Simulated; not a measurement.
# Na (P6_3/mmc): further runs

Runs on Na. Level: PBEsol. Tasks: relaxation of cell and atoms.

Everything below comes from runs of the program. Logs are shortened: lines on timing, memory, paths and dates and some standing lists are left out, and cuts for length are marked.

**1. The structure**

It takes space group P6_3/mmc (No. 194, hexagonal). Conventional cell: a = 3.700 Å, b = 3.700 Å, c = 12.537 Å, α = 90.00°, β = 90.00°, γ = 120.00°. Na (site symmetry -6m2) has 12 Na at 3.70 to 3.79 Å as nearest neighbours. Na (site symmetry -3m) has 12 Na at 3.70 to 3.79 Å as nearest neighbours.

This isn't the form of Na at room conditions, which is bcc.

**2. Relaxation of cell and atoms, PBEsol, target pressure 5 GPa, at which the enthalpy is minimised**

input.yaml

```yaml
crystal:
  lattice:
    - [3.7003831212, 0.0, 0.0]
    - [-1.8501915606, 3.2046257867, 0.0]
    - [0.0, 0.0, 12.53732154]
  atoms:
    - { symbol: Na, position: [0.6666666667, 0.3333333333, 0.75] }
    - { symbol: Na, position: [0.0, 0.0, 0.5] }
    - { symbol: Na, position: [0.3333333333, 0.6666666667, 0.25] }
    - { symbol: Na, position: [0.0, 0.0, 0.0] }
hamiltonian:
  xc: pbesol
  pseudopotentials: { kind: paw }
kpoints:
  mp_grid: { grid: [8, 8, 3] }
scf:
  occupations: { method: fermi_dirac, width: 0.05 }
output:
  forces: true
  stress: true
  eigenvalues: true
relax:
  f_tol: 0.01
  max_steps: 40
  cell: { stress_tol: 0.05, p_target: 5.0 }
```

Potentials or basis: built-in PAW.

Command:

```
dft run input.yaml --threads 2 --pin off --max-ram 5632MiB --backend cpu --events-out ev --progress --plain --runs-dir out
```

Log:

```text
Warning: RAYON_NUM_THREADS=2 ignored (pool sized by the plan → 2); use --threads N
Engine: dft, aarch64-unknown-linux-gnu
Pseudopotentials: kind: paw
Pseudopotential: Na, paw, valence charge 9, recommended cutoff 420 eV (normal), Na.paw
Functional definition: PBEsol
  exchange = pbesol_x
  correlation = pbesol_c
Crystal: 4 atoms, lattice volume = 148.672 Å³
Basis set: ecut = 420 eV, 2921 PW (Γ), exchange–correlation on 50×50×180 points (8 copies of the dense FFT grid, shifted against one another)
Bands: 22, of which v1, the nominal top of the filled ones, is band 18 counted from 1 (17 counted from 0)
Symmetry: 24 space group operations
Space group: P63/mmc (ITA 194), of the structure as read, at distance tolerance 5.3e-5 Å
k-points: 20 of 192
Non-local potential: Na, projectors of the file, l = 0: 3, l = 1: 2, l = 2: 1
PAW form: soft (Blöchl's): semilocal exchange-correlation on the pseudo side does not see the compensation charge
PAW frozen core: Na, regenerated for the run's functional, and the local potential with it (the file was generated under x = pbe(κ = 0.804, μ = 0.2195149727645171), c = pbe(β = 0.06672455060314922))
PAW one-centre angular grid: Na, 110 points (default); XC on 64 Gauss nodes
Initial density: superposition of atomic densities (neutral atoms: chi_scale 0, normalization atom), corrected by the library's trained network
Initial wavefunctions: pseudopotential atomic-orbital guess
Functional: x = pbesol(κ = 0.804, μ = 0.12345679012345678), c = pbesol(β = 0.046)
SCF iter   1: F=—  HF=-5903.467716 eV  |F-HF|=—  |Δ(HF+E_count)|=         —  Δρ=1.58e-3  dr2=1.69e-3  ethr=1.77e-3  ⟨swp⟩=5.3  Hψ=1826  notcnv=0
preconditioner: auto → Resta (q_TF=auto, 2.154 Å⁻¹)  ε∞=4.6  [insulator: Δε(μ)=0.129 eV  Ē_g=3.216 eV  σ=0.050 eV  W_gap=0.56  n_scr=26 (ndim 8)  ℏωp=6.1 eV  f_vac=0.000  D(μ)=2.15/eV (n_scr^D=6)  ε∞_Penn≈4.6]
SCF iter   2: F=—  HF=-5903.464567 eV  |F-HF|=—  |Δ(HF+E_count)|=   3.15e-3  Δρ=5.66e-4  dr2=3.03e-4  ethr=4.69e-6  ⟨swp⟩=2.7  Hψ=954  notcnv=0
SCF iter   3: F=—  HF=-5903.464516 eV  |F-HF|=—  |Δ(HF+E_count)|=   5.10e-5  Δρ=1.59e-4  dr2=2.89e-5  ethr=8.42e-7  ⟨swp⟩=2.0  Hψ=760  notcnv=0
SCF iter   4: F=—  HF=-5903.464543 eV  |F-HF|=—  |Δ(HF+E_count)|=   2.68e-5  Δρ=2.09e-4  dr2=2.60e-5  ethr=8.02e-8  ⟨swp⟩=2.0  Hψ=801  notcnv=0
SCF iter   5: F=—  HF=-5903.464519 eV  |F-HF|=—  |Δ(HF+E_count)|=   2.37e-5  Δρ=4.31e-5  dr2=1.20e-6  ethr=7.22e-8  ⟨swp⟩=2.0  Hψ=760  notcnv=0
SCF iter   6: F=-5903.464518 eV  HF=-5903.464518 eV  |F-HF|=1.06e-7  |Δ(HF+E_count)|=   9.93e-7  Δρ=1.08e-5  dr2=6.51e-8  ethr=2.78e-10  ⟨swp⟩=2.8  Hψ=1686  notcnv=0
SCF 1 converged in 6 iterations: F = -5903.464518 eV  dr2 = 6.51e-8
relax step   1: F+E_penalty+E_count = -5903.46451774 eV  Δ(F+E_penalty+E_count) = +0.000e0 eV  max|allowed force component| = 2.010e-19 eV/Å  Δτ_max = 0.0000 Å  P = -0.147 GPa  Ω = 148.672 Å³  (6 SCF iters, dr2 threshold 1.00e-7 eV, accepted)
Crystal: 4 atoms, lattice volume = 130.399 Å³
Basis set: ecut = 420 eV, 2541 PW (Γ), exchange–correlation on 50×50×180 points (8 copies of the dense FFT grid, shifted against one another)
Initial density: handed on by an earlier stage of this run
Initial wavefunctions: those handed on with the density
iter 1 solved again at ethr=2.89e-6 eV; its pass at ethr=3.10e-3 eV (dr2=1.04e-3 eV) is discarded
SCF iter   1: F=—  HF=-5903.426471 eV  |F-HF|=—  |Δ(HF+E_count)|=         —  Δρ=7.60e-4  dr2=1.08e-3  ethr=2.89e-6  ⟨swp⟩=2.1  Hψ=2605  notcnv=0
preconditioner: auto → Resta (q_TF=auto, 2.202 Å⁻¹)  ε∞=4.5  [insulator: Δε(μ)=0.168 eV  Ē_g=3.486 eV  σ=0.050 eV  W_gap=0.66  n_scr=26 (ndim 8)  ℏωp=6.5 eV  f_vac=0.000  D(μ)=1.78/eV (n_scr^D=4)  ε∞_Penn≈4.5]
SCF iter   2: F=—  HF=-5903.426094 eV  |F-HF|=—  |Δ(HF+E_count)|=   3.77e-4  Δρ=4.03e-4  dr2=3.72e-4  ethr=2.89e-6  ⟨swp⟩=2.0  Hψ=688  notcnv=0
SCF iter   3: F=—  HF=-5903.425942 eV  |F-HF|=—  |Δ(HF+E_count)|=   1.52e-4  Δρ=1.07e-4  dr2=2.69e-5  ethr=1.03e-6  ⟨swp⟩=1.0  Hψ=440  notcnv=0
SCF iter   4: F=—  HF=-5903.425935 eV  |F-HF|=—  |Δ(HF+E_count)|=   7.47e-6  Δρ=2.52e-5  dr2=6.09e-7  ethr=7.47e-8  ⟨swp⟩=2.1  Hψ=656  notcnv=0
SCF iter   5: F=-5903.425935 eV  HF=-5903.425935 eV  |F-HF|=4.47e-9  |Δ(HF+E_count)|=   1.96e-7  Δρ=2.52e-6  dr2=8.54e-9  ethr=1.11e-9  ⟨swp⟩=4.8  Hψ=1546  notcnv=0
SCF 2 converged in 5 iterations: F = -5903.425935 eV  dr2 = 8.54e-9
relax step   2: F+E_penalty+E_count = -5903.42593507 eV  Δ(F+E_penalty+E_count) = +3.858e-2 eV  max|allowed force component| = 6.144e-19 eV/Å  Δτ_max = 0.0000 Å  P = +1.057 GPa  Ω = 130.399 Å³  energy of the carried Pulay correction = +1.263e-4 eV  (5 SCF iters, dr2 threshold 4.00e-7 eV, accepted)
Crystal: 4 atoms, lattice volume = 115.010 Å³
Basis set: ecut = 420 eV, 2245 PW (Γ), exchange–correlation on 50×50×180 points (8 copies of the dense FFT grid, shifted against one another)
iter 1 solved again at ethr=4.43e-6 eV; its pass at ethr=3.10e-3 eV (dr2=1.59e-3 eV) is discarded
SCF iter   1: F=—  HF=-5903.254868 eV  |F-HF|=—  |Δ(HF+E_count)|=         —  Δρ=9.90e-4  dr2=1.64e-3  ethr=4.43e-6  ⟨swp⟩=2.2  Hψ=2579  notcnv=0
preconditioner: auto → Resta (q_TF=auto, 2.248 Å⁻¹)  ε∞=4.4  [insulator: Δε(μ)=0.225 eV  Ē_g=3.764 eV  σ=0.050 eV  W_gap=0.77  n_scr=26 (ndim 8)  ℏωp=6.9 eV  f_vac=0.000  D(μ)=1.51/eV (n_scr^D=4)  ε∞_Penn≈4.4]
SCF iter   2: F=—  HF=-5903.254277 eV  |F-HF|=—  |Δ(HF+E_count)|=   5.91e-4  Δρ=5.45e-4  dr2=5.68e-4  ethr=4.43e-6  ⟨swp⟩=2.0  Hψ=684  notcnv=0
SCF iter   3: F=—  HF=-5903.254047 eV  |F-HF|=—  |Δ(HF+E_count)|=   2.30e-4  Δρ=1.40e-4  dr2=3.75e-5  ethr=1.58e-6  ⟨swp⟩=1.0  Hψ=440  notcnv=0
[... 20 lines left out ...]
SCF iter   2: F=—  HF=-5902.985883 eV  |F-HF|=—  |Δ(HF+E_count)|=   7.58e-6  Δρ=6.34e-5  dr2=6.39e-6  ethr=3.92e-8  ⟨swp⟩=2.1  Hψ=687  notcnv=0
SCF iter   3: F=—  HF=-5902.985880 eV  |F-HF|=—  |Δ(HF+E_count)|=   2.36e-6  Δρ=1.49e-5  dr2=3.44e-7  ethr=1.78e-8  ⟨swp⟩=1.0  Hψ=440  notcnv=0
SCF iter   4: F=-5902.985880 eV  HF=-5902.985880 eV  |F-HF|=1.58e-9  |Δ(HF+E_count)|=   8.27e-8  Δρ=2.89e-6  dr2=5.88e-9  ethr=4.68e-10  ⟨swp⟩=3.8  Hψ=1288  notcnv=0
SCF 5 converged in 4 iterations: F = -5902.985880 eV  dr2 = 5.88e-9
relax step   5: F+E_penalty+E_count = -5902.98588006 eV  Δ(F+E_penalty+E_count) = -3.101e-2 eV  max|allowed force component| = 2.241e-18 eV/Å  Δτ_max = 0.0000 Å  P = +4.989 GPa  Ω = 103.560 Å³  energy of the carried Pulay correction = +3.452e-4 eV  (4 SCF iters, dr2 threshold 1.69e-7 eV, accepted)
Crystal: 4 atoms, lattice volume = 103.517 Å³
iter 1 solved again at ethr=4.64e-9 eV; its pass at ethr=3.10e-3 eV (dr2=1.67e-6 eV) is discarded
SCF iter   1: F=—  HF=-5902.984567 eV  |F-HF|=—  |Δ(HF+E_count)|=         —  Δρ=1.12e-5  dr2=1.83e-7  ethr=4.64e-9  ⟨swp⟩=3.0  Hψ=2553  notcnv=0
preconditioner: auto → Resta (q_TF=auto, 2.288 Å⁻¹)  ε∞=4.3  [insulator: Δε(μ)=0.258 eV  Ē_g=4.016 eV  σ=0.050 eV  W_gap=0.75  n_scr=24 (ndim 8)  ℏωp=7.3 eV  f_vac=0.000  D(μ)=1.33/eV (n_scr^D=4)  ε∞_Penn≈4.3]
SCF iter   2: F=—  HF=-5902.984565 eV  |F-HF|=—  |Δ(HF+E_count)|=   1.30e-6  Δρ=7.18e-6  dr2=8.12e-8  ethr=5.08e-10  ⟨swp⟩=1.1  Hψ=442  notcnv=0
SCF iter   3: F=-5902.984565 eV  HF=-5902.984565 eV  |F-HF|=6.52e-10  |Δ(HF+E_count)|=   9.37e-9  Δρ=1.30e-6  dr2=1.52e-9  ethr=2.13e-11  ⟨swp⟩=3.0  Hψ=1637  notcnv=0
SCF 6 converged in 3 iterations: F = -5902.984565 eV  dr2 = 1.52e-9
relax step   6: F+E_penalty+E_count = -5902.98456526 eV  Δ(F+E_penalty+E_count) = +1.315e-3 eV  max|allowed force component| = 1.952e-18 eV/Å  Δτ_max = 0.0000 Å  P = +4.999 GPa  Ω = 103.517 Å³  energy of the carried Pulay correction = +3.456e-4 eV  (3 SCF iters, dr2 threshold 7.66e-9 eV, accepted)
Basis set: ecut = 420 eV, 2027 PW (Γ), exchange–correlation on 48×48×144 points (8 copies of the dense FFT grid, shifted against one another)
Initial wavefunctions: pseudopotential atomic-orbital guess (no wavefunctions were taken with the density)
iter 1 solved again at ethr=4.74e-8 eV; its pass at ethr=3.10e-3 eV (dr2=1.71e-5 eV) is discarded
SCF iter   1: F=—  HF=-5902.983504 eV  |F-HF|=—  |Δ(HF+E_count)|=         —  Δρ=1.50e-4  dr2=2.83e-6  ethr=4.74e-8  ⟨swp⟩=3.4  Hψ=3088  notcnv=0
SCF iter   2: F=—  HF=-5902.983524 eV  |F-HF|=—  |Δ(HF+E_count)|=   1.98e-5  Δρ=7.14e-5  dr2=6.02e-7  ethr=7.86e-9  ⟨swp⟩=2.0  Hψ=691  notcnv=0
SCF iter   3: F=—  HF=-5902.983525 eV  |F-HF|=—  |Δ(HF+E_count)|=   1.52e-6  Δρ=1.60e-5  dr2=3.81e-8  ethr=1.67e-9  ⟨swp⟩=2.0  Hψ=801  notcnv=0
SCF iter   4: F=—  HF=-5902.983525 eV  |F-HF|=—  |Δ(HF+E_count)|=   7.03e-8  Δρ=7.62e-7  dr2=4.80e-10  ethr=1.06e-10  ⟨swp⟩=2.6  Hψ=809  notcnv=0
SCF iter   5: F=-5902.983525 eV  HF=-5902.983525 eV  |F-HF|=4.55e-12  |Δ(HF+E_count)|=  2.00e-11  Δρ=9.77e-8  dr2=5.64e-12  ethr=1.00e-12  ⟨swp⟩=3.9  Hψ=1300  notcnv=0
SCF 7 converged in 5 iterations: F = -5902.983525 eV  dr2 = 5.64e-12
relax step   7: F+E_penalty+E_count = -5902.98352546 eV  Δ(F+E_penalty+E_count) = +1.040e-3 eV  max|allowed force component| = 1.662e-18 eV/Å  Δτ_max = 0.0000 Å  P = +5.000 GPa  Ω = 103.517 Å³  stress off target by 1.03e-2 GPa  SCF on the basis re-selected at this cell (its energy is not comparable with the rows above)  (5 SCF iters)
basis re-selected at this cell: Δ(F+E_penalty+E_count) = +1.040e-3 eV, ΔP = +0.001 GPa vs the last step (what re-selecting the basis moved, of the pressure what is left beyond the Pulay correction that the steps carried, after the strain that the cell walked since its last selection, with what the two solves' SCF thresholds leave and, on support functions, any second-order correction that the steps lacked; it is no measure of the basis error at this ecutwfc). The dense FFT grid was sized anew with the basis: this SCF ran on 24×24×72 points, the steps before it on 25×25×90, so part of this shift can come from that change (see relax.cell in the input reference). This SCF's stress stands 1.03e-2 GPa from its target on what of the cell is left free (relax.cell.stress_tol is 5.00e-2 GPa) and its largest allowed force component is 1.66e-18 eV/Å (relax.f_tol is 1.00e-2 eV/Å): within both
SCF converged after 5 iterations
Free energy (F): -5902.983525 eV
Harris-Foulkes:  -5902.983525 eV  (|F-HF|=4.55e-12)
Internal energy: -5902.972108 eV  (E = F + TS)
E sigma→0 (E₀):  -5902.977817 eV
Entropy (-TS):   -0.011417 eV (-2.854 meV/atom)
Fermi energy:    3.585476 eV
--- Per-component energies (eV) ---
  E_band       = -890.121044
  E_kinetic    = 484.523241
  E_local      = -5330.466363  (includes V_loc(G=0)·N_el)
  E_nonlocal   = 464.779427
  E_hartree    = 1922.303296
  E_xc         = -153.035814
  E_vxc        = -197.942232  (∫ρ·V_xc dr)
  E_paw        = -1013.635248  (= ΣΔE_a)
  E_vpaw       = -155.621605  (= ΣTr[D̂ρ^β])
  E_aug_tail   = -0.000114  (compensation charges beyond the density's cutoff)
  E_ewald      = -2277.659308
  E_core_change = 0.218775  (= ΣΔE_core)
  E_smearing   = -0.011417  (= −TS)
  E_closure    = -0.000000  (closes the sum)
  Σ components = -5902.983525   (vs F -5902.983525, Δ=0.00e0)
--- Forces (eV/Å), atoms counted from 1 ---
  atom   1  Na     0.00000000     0.00000000     0.00000000
  atom   2  Na     0.00000000     0.00000000     0.00000000
  atom   3  Na    -0.00000000    -0.00000000    -0.00000000
  atom   4  Na     0.00000000     0.00000000     0.00000000
  max |Σ_I F_I| component: 8.67e-19 eV/Å
--- Stress (GPa, compression-positive) ---
        5.004472      -0.000000       0.000000
       -0.000000       5.004472      -0.000000
        0.000000      -0.000000       4.989716
  P = ⅓ Tr σ = 4.9996 GPa (49.996 kbar)
--- Band table (eV; the first three rows and the last of 20) ---
  k-point 0: bands = ["-49.0011", "-48.9957", "-48.9955", "-48.9901", "-21.1644", "-21.1017", "-21.1015", "-21.0548", "-21.0548", "-21.0463", "-21.0463", "-21.0461", "-21.0461", "-21.0376", "-21.0376", "-21.0374", "-0.5445", "0.8106", "0.8108", "4.2944", "5.0584", "10.6432"]
  k-point 1: bands = ["-49.0004", "-48.9984", "-48.9929", "-48.9909", "-21.1561", "-21.1332", "-21.0697", "-21.0537", "-21.0537", "-21.0505", "-21.0505", "-21.0461", "-21.0419", "-21.0419", "-21.0387", "-21.0387", "-0.3913", "0.0642", "1.8311", "3.0983", "6.4874", "8.4559"]
  k-point 2: bands = ["-48.9998", "-48.9948", "-48.9946", "-48.9896", "-21.1581", "-21.1043", "-21.1040", "-21.0670", "-21.0589", "-21.0553", "-21.0546", "-21.0500", "-21.0492", "-21.0490", "-21.0398", "-21.0394", "-0.2507", "1.0936", "1.0938", "4.5355", "5.3334", "10.7839"]
  k-point 19: bands = ["-48.9895", "-48.9892", "-48.9884", "-48.9882", "-21.1366", "-21.1350", "-21.1271", "-21.1238", "-21.1057", "-21.1034", "-21.0961", "-21.0870", "-21.0780", "-21.0687", "-21.0634", "-21.0609", "4.6615", "4.7977", "5.1732", "5.3179", "6.5339", "6.6304"]
--- Relaxed structure (6 steps of the walk, 6 accepted, 1 SCFs on fresh bases) ---
  F+E_penalty+E_count = -5902.98352546 eV   max|allowed force component| = 1.662e-18 eV/Å   (the final SCF, on the basis selected at the relaxed cell)
  cell:  # Å, volume = 103.5170 Å³
    - [3.3421582808922987, -5.411674188660057e-33, 5.381098090760083e-34]
    - [-1.6710791404461494, 2.894393974721258, -1.4425325165687274e-17]
    - [1.8231776222187955e-33, -5.643558779063311e-17, 10.701068793673342]
  atoms:
    - { symbol: Na, position: [0.6666666666666667, 0.33333333333333326, 0.7499999999999999] }
    - { symbol: Na, position: [0.0, 0.0, 0.5] }
    - { symbol: Na, position: [0.33333333333333326, 0.6666666666666666, 0.25] }
    - { symbol: Na, position: [-1.7456708700972367e-35, 5.520272098667522e-35, -6.400655894491383e-37] }
```

Wall time 8.5 s (2 threads of Arm Neoverse V2, shared host); peak memory 0.39 GiB.

Results:

```yaml
Free_energy: -5902.9835 eV
Relaxed_volume: 25.88 Å³/atom
Relaxed_cell: a = 3.342 Å, b = 3.342 Å, c = 10.701 Å, α = 90.00°, β = 90.00°, γ = 120.00°
Space_group_after_relaxing_to_0.05_Å: P6_3/mmc (No. 194)
Energy_change_on_relaxing_the_enthalpy_is_what_falls: +120.2 meV/atom
Ionic_steps: 7
Pressure_after_relaxing: 5.0 GPa
Band_gap_on_the_k_mesh: none (metal or under the smearing width)
```

Step by step:
```csv
step,energy change (eV),largest force (eV/Å),volume (Å³)
1,0.0000,0.0000,148.67
2,0.0386,0.0000,130.40
3,0.2105,0.0000,115.01
4,0.5096,0.0000,102.59
5,0.4786,0.0000,103.56
6,0.4800,0.0000,103.52
7,0.4810,0.0000,103.52
```

Final structure:
```
Na
1.0
     3.34216    0.00000    0.00000
    -1.67108    2.89439    0.00000
     0.00000    0.00000   10.70107
Na
4
Direct
  0.66667 0.33333 0.75000
  0.00000 0.00000 0.50000
  0.33333 0.66667 0.25000
  0.00000 0.00000 0.00000
```

Caveat: the volume moved by over 15 %; the plane-wave basis is chosen anew once the cell has moved, so the energies of steps on either side of that aren't comparable; the PAW data sets come from PBE, with cores solved anew for the run's functional, which leaves a small shift of forces and pressure.

**3. Relaxation of cell and atoms, PBEsol, target pressure 10 GPa, at which the enthalpy is minimised**

input.yaml, as its differences from that of step 2:

```diff
@@ -21,2 +21,6 @@
   eigenvalues: true
+  write_density: true
+  write_potential: true
+  elf: true
+  volumetric_format: npy
 relax:
@@ -24,2 +28,2 @@
   max_steps: 40
-  cell: { stress_tol: 0.05, p_target: 5.0 }
+  cell: { stress_tol: 0.05, p_target: 10.0 }
```

Potentials or basis: built-in PAW.

Command:

```
dft run input.yaml --threads 2 --pin off --max-ram 5632MiB --backend cpu --events-out ev --progress --plain --runs-dir out
```

Wall time 9.8 s (2 threads of Arm Neoverse V2, shared host); peak memory 0.4 GiB.

It converged, with:

- Free energy: -5902.2872 eV
- Relaxed volume: 22.02 Å³/atom
- Relaxed cell: a = 3.167 Å, b = 3.167 Å, c = 10.137 Å, α = 90.00°, β = 90.00°, γ = 120.00°
- Space group after relaxing (to 0.05 Å): P6_3/mmc (No. 194)
- Energy change on relaxing (the enthalpy is what falls): +294.3 meV/atom
- Ionic steps: 7
- Pressure after relaxing: 10.0 GPa
- Band gap on the k mesh: none (metal or under the smearing width)

The path:
| step | energy change (eV) | largest force (eV/Å) | volume (Å³) |
| --- | --- | --- | --- |
| 1 | 0.0000 | 0.0000 | 148.67 |
| 2 | 0.0500 | 0.0000 | 129.25 |
| 3 | 0.2677 | 0.0000 | 112.34 |
| 4 | 0.6910 | 0.0000 | 97.77 |
| 5 | 1.2773 | 0.0000 | 86.50 |
| 6 | 1.1760 | 0.0000 | 88.07 |
| 7 | 1.1773 | 0.0000 | 88.07 |

Final structure:
```
Na
1.0
     3.16733    0.00000    0.00000
    -1.58367    2.74299    0.00000
     0.00000    0.00000   10.13737
Na
4
Direct
  0.66667 0.33333 0.75000
  0.00000 0.00000 0.50000
  0.33333 0.66667 0.25000
  0.00000 0.00000 0.00000
```

Levels at points of the mesh, in eV from the Fermi level:
```
            k point  band 14  band 15  band 16  band 17  band 18  band 19  band 20  band 21  band 22
 (0.00, 0.00, 0.00)   -24.65   -24.65   -24.65    -4.59    -3.06    -3.06     0.76     1.65     7.70
(0.00, -0.50, 0.00)   -24.70   -24.68   -24.67     0.21     0.40     1.31     1.60     1.95     2.16
```

Caveat: the volume moved by over 15 %; the plane-wave basis is chosen anew once the cell has moved, so the energies of steps on either side of that aren't comparable; the PAW data sets come from PBE, with cores solved anew for the run's functional, which leaves a small shift of forces and pressure.
